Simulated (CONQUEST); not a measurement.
# ZnSe (Stilleite) (F-43m) in CONQUEST: further runs, part 2 of 2

CONQUEST 1.3.

**6. Single point, PBE**

File Conquest_input:

```
IO.Title ZnSe
IO.Coordinates coords.dat
IO.FractionalAtomicCoords T
IO.Iprint 2
IO.Iprint_init 1
General.NumberOfSpecies 2
General.PseudopotentialType hamann
AtomMove.TypeOfRun static
AtomMove.FullStress T
Grid.GridCutoff 120
DM.SolutionMethod diagon
Diag.MPMesh T
Diag.GammaCentred T
Diag.MPMeshX 7
Diag.MPMeshY 7
Diag.MPMeshZ 5
Diag.kT 0.00183747
minE.SCTolerance 1e-6
SC.MaxIters 100
IO.AtomChargeOutput T
%block ChemicalSpeciesLabel
1 78.960 Se
2 65.390 Zn
%endblock
```

File coords.dat:

```
    7.5732633803     0.0000000000     0.0000000000
    0.0000000000     7.5732633803     0.0000000000
    0.0000000000     0.0000000000    10.7102117839
4
  0.0000000000   0.5000000000   0.2500000000 1 T T T
  0.5000000000   0.0000000000   0.7500000000 1 T T T
  0.0000000000   0.0000000000   0.0000000000 2 T T T
  0.5000000000   0.5000000000   0.5000000000 2 T T T
```

Potentials or basis: PseudoDojo NC PBE, SZ, grid cutoff 120 Ha.

Started as:

```console
$ Conquest
```

The program printed:

```text
Simulation cell dimensions:     7.5733 a0 x     7.5733 a0 x    10.7102 a0

      Atomic coordinates (a0)
         Atom         X         Y         Z  Species
            1    0.0000    3.7866    2.6776        1
            2    3.7866    0.0000    8.0327        1
            3    0.0000    0.0000    0.0000        2
            4    3.7866    3.7866    5.3551        2

         Monkhorst-Pack mesh:   7 x   7 x   5 gamma-centred
        This calculation includes non-local pseudopotentials,
         with a maximum core radius of      6.36632333

    Job title: ZnSe
    Job to be run: static calculation

[... 5 lines left out ...]
      Using Fermi-Dirac smearing

    Integration grid size:     40 x   40 x   60

    Integration grid spacing:  0.189 a0 x 0.189 a0 x 0.179 a0

    Number of species:  2
    --------------------------------------------------------
    |   #  mass (au)  Charge (e)  SF Rad (a0)  NSF  Label  |
    --------------------------------------------------------
    |   1     78.960      16.000        6.627    9  Se     |
    |   2     65.390      20.000        6.627   10  Zn     |
    --------------------------------------------------------
          SCF tolerance:                 0.00000100
          SCF iterations:               100

    The functional used will be GGA PBE96

           radial cut-off to be used is taken to be max PAO cut-off radius for this species:    6.366323

           greatest ang. mom. for making density from PAOs:  2

           radial cut-off to be used is taken to be max PAO cut-off radius for this species:    6.252882

           greatest ang. mom. for making density from PAOs:  2
    Minimum blocs/proc is     1500. Maximum blocs/proc is     1500
    set_atom_dens: In set_atomic_density, electrons :      72.000000000000
 matrix_size & matrix_size_padH =           38          38

    Screened ion int: energy:    -545.161706006287 Ha

    new_SC_potl: Starting.  Tolerance:  0.10000E-05

    PulayMixSC: Starting Pulay mixing, A_up =  0.500 A_dn =  0.500
    PulayMixSC: Spin non-polarised calculation.
          Harris-Foulkes Energy            :      -660.482938330493880 Ha
          (TS=0 as O(N) or entropic contribution is negligible)
          DFT Total Energy                 :      -660.353285609949353 Ha
          Total number of electrons        :        71.999999999999673
    PulayMixSC: Pulay iteration     1 residual:              0.19428E-02
          Harris-Foulkes Energy            :      -660.397578750809316 Ha
          (TS=0 as O(N) or entropic contribution is negligible)
          DFT Total Energy                 :      -660.384960884862267 Ha
          Total number of electrons        :        72.000012849721500
    PulayMixSC: Pulay iteration     2 residual:              0.63492E-03
          Harris-Foulkes Energy            :      -660.388302296316169 Ha
          GroundState Energy (E-(1/2)TS)   :      -660.388302412019129 Ha
          Free Energy (E-TS)               :      -660.388302527722090 Ha
          DFT Total Energy                 :      -660.388287548446783 Ha
          Total number of electrons        :        72.000021641676398
    PulayMixSC: Pulay iteration     3 residual:              0.43292E-04
          Harris-Foulkes Energy            :      -660.388288701343185 Ha
          GroundState Energy (E-(1/2)TS)   :      -660.388288817769649 Ha
          Free Energy (E-TS)               :      -660.388288934196112 Ha
          DFT Total Energy                 :      -660.388287930358956 Ha
          Total number of electrons        :        72.000023263448426
    PulayMixSC: Pulay iteration     4 residual:              0.43258E-05
          Harris-Foulkes Energy            :      -660.388288094756945 Ha
          GroundState Energy (E-(1/2)TS)   :      -660.388288208772451 Ha
          Free Energy (E-TS)               :      -660.388288322787844 Ha
          DFT Total Energy                 :      -660.388288094190330 Ha
          Total number of electrons        :        72.000023368364452
    PulayMixSC: Pulay iteration     5 residual:              0.23307E-06
    PulayMixSC: Reached SCF tolerance of  0.23307E-06 after      5 iterations
      | Number of electrons      =        72.000023
      |* band energy as 2Tr[K.H] =      -106.316997514628383 Ha
      |  screened ion-ion energy =      -545.161706006286636 Ha
      |  Ha correction           =        -0.309829475453893 Ha
      |  XC correction           =        -8.599741668709342 Ha
      | GS Energy as E-(1/2)TS   =      -660.388288208772451 Ha
      | Free Energy as E-TS      =      -660.388288322787844 Ha
      |* Harris-Foulkes energy   =      -660.388288094756945 Ha
      |* DFT total energy        =      -660.388288094190330 Ha
      |  estimated accuracy      =        -0.000000000566615 Ha

    force: Forces on atoms (Ha/a0)
    force:  Atom   X              Y              Z
    force:     1   0.0000000000  -0.0000000000  -0.0000000000
    force:     2  -0.0000000000   0.0000000000   0.0000000000
    force:     3  -0.0000000000  -0.0000000000   0.0000000000
    force:     4  -0.0000000000  -0.0000000000   0.0000000000

    force: Maximum force :        0.00000000(Ha/a0) on atom         4 in z direction
    force: Force Residual:        0.00000000 Ha/a0
    force: Total stress:        -11.99320087     0.00000000     0.00000000 GPa
                             0.00000000   -11.99320087     0.00000000
                             0.00000000     0.00000000   -11.80240877
    force: Average pressure:     11.92960350 GPa

    force: Finished force
    get_E_and_F: Change in energy during last step of electronic optimisation:  0.60659E-06

    BIBLIOGRAPHY: Please consider citing the following references in the conquest.bib file

    CONQUEST:         Bowler2002pt, Miyazaki2004, Nakata2020
    Basis:            Bowler2019
    DM:               Bowler:2006xr
    Pseudopotentials: Hamann2013, Bowler2019
    XC functional:    Perdew1996
```

Results:

```
Free energy            : -17970.0808 eV
Pressure               : 11.9 GPa
Band gap on the k mesh : 0.78 eV
Mulliken charges       : Se -0.95; Zn +0.95 e
```

Caveat: the atomic basis is small; Mulliken charges move with the basis; an odd mesh through Γ misses points on the zone boundary, where band edges often lie; the basis of atomic orbitals isn't converged, which shifts pressures, moduli and gaps; the run breaks the cell's symmetry a little. A hybrid or GW would open this gap; PBE tends to underestimate it.

**7. The reference run**

An earlier run on the cell as given: functional PBE; potentials or basis PseudoDojo NC PBE, DZP, grid cutoff 120 Ha; k mesh 7 × 7 × 5; occupations fermi-dirac, width 0.05 eV; no spin polarisation.

- Pressure: 4.3 GPa
- Band gap on the k mesh: 1.49 eV
- Mulliken charges: Se -0.11; Zn +0.11 e

**8. Summary**

| potentials or basis | k mesh | gap on the mesh (eV) | pressure (GPa) |
| --- | --- | --- | --- |
| PseudoDojo NC PBE, SZP, grid cutoff 120 Ha | 8 × 8 × 6 | 1.67 | 5.4 |
| PseudoDojo NC PBE, DZP, grid cutoff 120 Ha | 7 × 7 × 5 | 1.49 | 4.3 |
| PseudoDojo NC PBE, DZ, grid cutoff 120 Ha | 7 × 7 × 5 | 1.16 | 6.3 |
| PseudoDojo NC PBE, SZP, grid cutoff 120 Ha | 7 × 7 × 5 | 1.67 | 5.4 |
| PseudoDojo NC PBE, SZ, grid cutoff 120 Ha | 7 × 7 × 5 | 0.78 | 11.9 |

Alike in all rows: task single point; level PBE; no spin polarisation; cell as given; smearing fermi-dirac 0.05 eV.

Caveats: the basis of atomic orbitals isn't converged, which shifts pressures, moduli and gaps; the run breaks the cell's symmetry a little; the atomic basis is small (some runs); an odd mesh through Γ misses points on the zone boundary, where band edges often lie (some runs); the box holds several primitive cells, so bands are folded and the points are those of the box's own zone (some runs).

Absolute energies hang on the potentials; compare differences alone.

**9. How close it comes**

Step 2. Against the measured gap of ZnSe, 2.695 eV (an exciton energy, a little under the gap; 300 K; “Alloy Disordering Effects on the Thermal Conductivity and Energy Gap Temperature Dependence of Cd1−xZnxSe Ternary Crystals Grown by the Bridgman Method”, 2023, pmc:10253836), the calculated 1.67 eV is off by -1.02 eV. Spin-orbit coupling on Se is left out. The value is that of PBE in an atomic basis (PseudoDojo NC PBE, SZP, grid cutoff 120 Ha), whose error adds to the functional's, on a finite k mesh, which can miss the band edges, without temperature or zero-point motion. Semilocal functionals fall short of measured gaps as a rule.

Step 3. The gap isn't set beside the deposited one, since this odd mesh misses points on the zone boundary.

Step 5. The gap isn't set beside the deposited one, since this odd mesh misses points on the zone boundary.
